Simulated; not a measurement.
**KAlH4: 41K NMR of the central transition**

Cell: a COD entry (perhaps calculated rather than measured).

```
K Al H
1.0
     8.82300    0.00000    0.00000
     0.00000    5.85900    0.00000
     0.00000    0.00000    7.38700
K Al H
4 4 16
Cartesian
  2.8939 4.3942 4.9124
  5.9291 1.4647 2.4746
  1.5176 1.4647 1.2189
  7.3054 4.3942 6.1681
  0.6264 1.4647 5.0010
  8.1966 4.3942 2.3860
  3.7851 4.3942 1.3075
  5.0379 1.4647 6.0795
  6.3261 1.4647 7.0620
  2.4969 4.3942 0.3250
  6.9084 4.3942 3.3685
  1.9146 1.4647 4.0185
  4.9409 2.7772 5.1192
  3.8821 5.7067 2.2678
  8.2936 3.0818 1.4257
  0.5294 0.1523 5.9613
  3.8821 3.0818 2.2678
  4.9409 0.1523 5.1192
  0.5294 2.7772 5.9613
  8.2936 5.7067 1.4257
  0.7676 4.3942 3.2207
  8.0554 1.4647 4.1663
  3.6439 1.4647 6.9142
  5.1791 4.3942 0.4728
```

Atom numbers follow the list; atoms alike are taken as one site, whose name carries the number of the first.

The numbers come from a DFT calculation (PBE, plane waves and PAW, scalar-relativistic, 420 eV cutoff, Γ-centred 3×5×4 k-points, Fermi–Dirac smearing 0.02 eV).

41K has I = 3/2 and Q = 73.40 mb (Pyykkö 2018); at 28.2 T its Larmor frequency is ν₀ = 30.8 MHz. Only the quadrupole interaction is simulated: positions count from each site's isotropic chemical shift, and J coupling is left out, as are shift anisotropy and dipolar coupling, which fast spinning averages.

Simulated pattern of one K site (fast magic-angle spinning, Gaussian broadening 0.09 kHz):

| offset (kHz) | height |
| --- | --- |
| -3.879 | 0 |
| -3.760 | 1 |
| -3.640 | 6 |
| -3.521 | 7 |
| -3.401 | 7 |
| -3.282 | 7 |
| -3.162 | 7 |
| -3.042 | 8 |
| -2.923 | 8 |
| -2.803 | 8 |
| -2.684 | 8 |
| -2.564 | 11 |
| -2.445 | 41 |
| -2.325 | 63 |
| -2.206 | 91 |
| -2.086 | 72 |
| -1.967 | 59 |
| -1.847 | 53 |
| -1.728 | 51 |
| -1.608 | 50 |
| -1.489 | 50 |
| -1.369 | 50 |
| -1.250 | 52 |
| -1.130 | 55 |
| -1.011 | 60 |
| -0.891 | 69 |
| -0.772 | 94 |
| -0.652 | 100 |
| -0.533 | 74 |
| -0.413 | 48 |
| -0.294 | 3 |
| -0.174 | 0 |

(1) Which |C_Q| and η does the pattern imply?

## Answers

(1) The pattern spans 3.34 kHz before broadening and its centre of gravity is at -1.49 kHz, which fixes P_Q; the places of the horns and steps fix η. That gives P_Q = 1.36 MHz, |C_Q| = 1.35 MHz and η = 0.15. The sign of C_Q can't be read from the pattern.

The largest force is 0.5 eV/Å, so the atoms aren't at the calculated equilibrium and relaxing them would move these values.

The run behind this (24 atoms in its input) took 32 s (wall time) on one thread of Arm Neoverse V1. The command was `dft run input.yaml --threads 1 --pin off --max-ram 2560MiB --backend cpu --events-out ev --progress --plain --runs-dir out`. The host was shared, so the time is rough. The program was a development build.
